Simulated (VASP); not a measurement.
Crystal: HfTeSe.

```
CELL_PARAMETERS angstrom
3.88401 0.00000 0.00000
-1.94201 3.36365 0.00000
0.00000 0.00000 6.76958
ATOMIC_POSITIONS crystal
Hf 0.00000 0.00000 0.98177
Te 0.66667 0.33333 0.25072
Se 0.33333 0.66667 0.76752
```

The cell comes from a database or a generator and needn't be the stable form of this composition.

| Item | Value |
| --- | --- |
| Program | VASP 6.6.1 |
| Task | relaxation of cell and atoms |
| Functional | PBEsol |
| Potentials or basis | VASP PAW PBE potentials, release 64 (Hf_pv, Te, Se) |
| Cutoff | 600 eV |
| k mesh | 8 × 8 × 4 |
| Occupations | fermi-dirac, width 0.05 eV |
| Spin | no spin polarisation |

At the start: pressure -2.0 GPa; volume 29.48 Å³/atom.

Where does the relaxation end?

Over 26 steps the energy falls by 17.6 meV/atom and the volume is 26.76 Å³/atom (-9.2 %); space group P3m1 (No. 156, to 0.05 Å).

The path:
```tsv
step	energy change (eV)	largest force (eV/Å)	pressure (GPa)	volume (Å³)
1	0.0000	0.1131	-2.02	88.44
2	-0.0167	0.5471	1.82	83.77
3	-0.0244	0.3721	0.36	85.39
4	-0.0365	0.2124	0.11	84.90
5	-0.0373	0.1810	0.05	84.75
6	-0.0392	0.0487	-0.27	84.82
7	-0.0393	0.0505	-0.36	84.84
8	-0.0407	0.1305	-0.08	84.27
9	-0.0411	0.2151	0.23	83.67
10	-0.0420	0.2110	0.23	83.49
11	-0.0445	0.1984	0.26	82.95
12	-0.0486	0.1729	0.32	81.87
13	-0.0518	0.1151	0.55	79.72
14	-0.0512	0.1348	-0.64	80.51
15	-0.0528	0.0205	0.01	80.06
16	-0.0529	0.0068	0.03	80.07
17	-0.0529	0.0115	0.04	80.07
18	-0.0529	0.0206	-0.01	80.15
19	-0.0529	0.0223	-0.01	80.17
20	-0.0529	0.0255	-0.03	80.19
21	-0.0529	0.0225	-0.03	80.22
22	-0.0529	0.0133	-0.03	80.28
23	-0.0529	0.0188	-0.02	80.42
24	-0.0529	0.0126	-0.04	80.35
25	-0.0529	0.0119	-0.05	80.33
26	-0.0529	0.0043	0.02	80.28
```

Final structure:
```
Hf Te Se
1.0
     3.78056    0.00000    0.00000
    -1.89028    3.27406    0.00000
     0.00000    0.00000    6.48618
Hf Te Se
1 1 1
Direct
  0.00000 0.00000 0.98094
  0.66667 0.33333 0.26846
  0.33333 0.66667 0.75060
```

Caveat: the PAW data sets were made with another functional, which shifts forces and pressure a little; this functional lacks dispersion, which binds the layers, so the pressure and a relaxed spacing across them are unreliable.

Run time: the PBEsol cell relaxation behind this (3 atoms in its input) took 12 min of wall time on one MPI rank of Intel Xeon Platinum 8259CL (Skylake/Cascade Lake). Command: `mpirun -np 1 vasp_std > vasp.out`. The host was shared, so the time is rough.
